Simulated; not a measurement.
Guessed and relaxed cells of TiGe2

The guess for TiGe2 was made by a generator: random cell by space group and Wyckoff sites (P6/mmm, No. 191). Lengths were set from tabulated atomic sizes, so they are only a guess.

POSCAR.start

```
Ti Ge
1.0
     3.86906    0.00000    0.00000
    -1.93453    3.35071    0.00000
     0.00000    0.00000    4.25908
Ti Ge
1 2
Direct
  0.00000 0.00000 0.00000
  0.33333 0.66667 0.50000
  0.66667 0.33333 0.50000
```

Method: DFT PBE, scalar-relativistic, plane waves, PAW. Cutoff 420 eV, Gaussian smearing, Γ-centred meshes. Cell and atoms relax first on a coarse mesh and then on a finer one. In between, the cell is made exact in the group found at 0.06 Å. In metals the finer mesh still leaves noise of several meV/atom or more. The steps can't lower the symmetry of their start. No spin polarisation in the relaxation; trial moments died out in a coarse test.

POSCAR.end

```
Ti Ge
1.0
     4.65408    0.00000    0.00000
    -2.32704    4.03055    0.00000
     0.00000    0.00000    2.67986
Ti Ge
1 2
Direct
  0.00000 0.00000 0.00000
  0.33333 0.66667 0.50000
  0.66667 0.33333 0.50000
```

The symmetry stays P6/mmm (No. 191). The volume per atom shrinks by 9.0 %, from 18.4 to 16.8 Å³. The shortest distance goes from 2.23 Å (Ge–Ge) to 2.68 Å (Ge–Ge and Ti–Ti). The ratio c/a of the conventional cell changes by a factor of 0.52. The energy falls by about 0.77 eV/atom (the start's value is from the coarse mesh).

```yaml
Volume_per_atom: 16.76 Å³
Density: 6.38 g/cm³
Formation_energy: −0.09 eV/atom
Gap_on_the_12×12×18_mesh_of_the_3-atom_cell: 0 eV (a metal)
```

Formation energies are uncorrected and refer to the elements' standard structures at the same level.

The last run used Gaussian smearing of 0.10 eV. A structure relaxed within its symmetry needn't be a true minimum. In all, the 4 runs took 110 s on 1 thread of Arm Neoverse V2 (shared host). Another cell of TiGe2 relaxed alike, in Fddd (a cell as deposited in COD), lies 0.34 eV/atom lower, so this cell isn't the stable form at this level.
